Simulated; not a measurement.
**FePt$_{3}$: pressure against volume**

FePt$_{3}$, Pm-3m, a = 3.889 Å. The structure is a COD entry; whether it is the stable form wasn't checked. The program: r2SCAN, PAW, 500 eV, Γ-centred 12×12×12 mesh on 4 atoms, Gaussian smearing 0.10 eV; collinear spin, largest moment 3.6 μB. Symmetry fixes shape and atoms, so the cell is only scaled; pressure is positive in compression.

```tsv
V (Å³/atom)	P (GPa)
13.824	?
14.265	8.10
14.706	0.01
15.148	-6.73
15.589	-12.33
```

Problem. Take V0 = 14.706 Å³/atom, count pressures from its P0 = 0.01 GPa, fit the third-order Birch–Murnaghan form to the other rows, and predict the missing pressure.

Solution. With the Eulerian strain f = ½[(V0/V)^(2/3) − 1] and y = (P − P0)/[3f(1 + 2f)^(5/2)], the form is the line y = B0 + 1.5 B0 (B0′ − 4) f. Rows (f, y): 0.01025, 250.1; -0.00977, 241.6; -0.01906, 237.8. Means f = -0.006193, y = 243.17; Σ(Δf)² = 0.0004487, ΣΔfΔy = 0.1887; the slope is their ratio. y = 245.8 + 420.4 f GPa, so B0 = 245.8 GPa and B0′ = 4 + 2 × (420.4)/(3 × 245.8) = 5.14. At V = 13.824, f = 0.02105, y = 254.65 and P = 17.84 GPa. The run gave 17.81 GPa, so the fit is 0.03 GPa too high, a small miss on the scale of the series. The form still works here, 33 % of the fitted range beyond its end.

The state reached may not be the lowest one. Only parallel moments were tried here. Spin–orbit coupling is left out, which can shift energies with elements as heavy as these.

Cost: 5 runs of about 11 core-minutes in all, on Intel Xeon 6975P-C (Granite Rapids) (shared hosts).